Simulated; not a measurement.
Input and command of a calculation (plane waves; scalar-relativistic PAW potentials unless the input names others):

```yaml
crystal:
  lattice:
    - [4.3651799599, 0.0, 0.0]
    - [-2.18258998, 3.7803567373, 0.0]
    - [0.0, 0.0, 6.9137325801]
  atoms:
    - { symbol: "Y", position: [0.0415617302, 1.0304252982, 0.9907493267] }
    - { symbol: Cu, position: [0.2566797876, 0.6105523766, 0.3636355618] }
    - { symbol: Te, position: [0.3918379282, 0.7094950026, 0.7452307456] }
    - { symbol: Te, position: [0.6173779473, 0.2972514865, 0.2663843659] }
basis:
  ecutwfc: 420
kpoints:
  mp_grid: { grid: [9, 9, 4] }
hamiltonian:
  xc: pbe
scf:
  max_iter: 60
output:
  forces: true
  eigenvalues: true
  stress: true
```

```bash
dft run input.yaml --threads 2 --pin off --max-ram 5120MiB --backend cpu --events-out ev --progress --plain --runs-dir out
```

Will this input run?

The program refuses it, because of no occupation method (scf.occupations: {"method": "gaussian", "width": 0.05} → not typed). With the sound run's settings it is accepted.

Abridged log:
```
Error: YAML parse error: `scf.occupations.method` is required: fixed only where the cell keeps a band gap throughout the run, explicit beside scf.occupations.values (under evaluate: without them), else a smearing such as fermi_dirac (scf.occupations.width is optional; its entry in the input reference gives the default)
```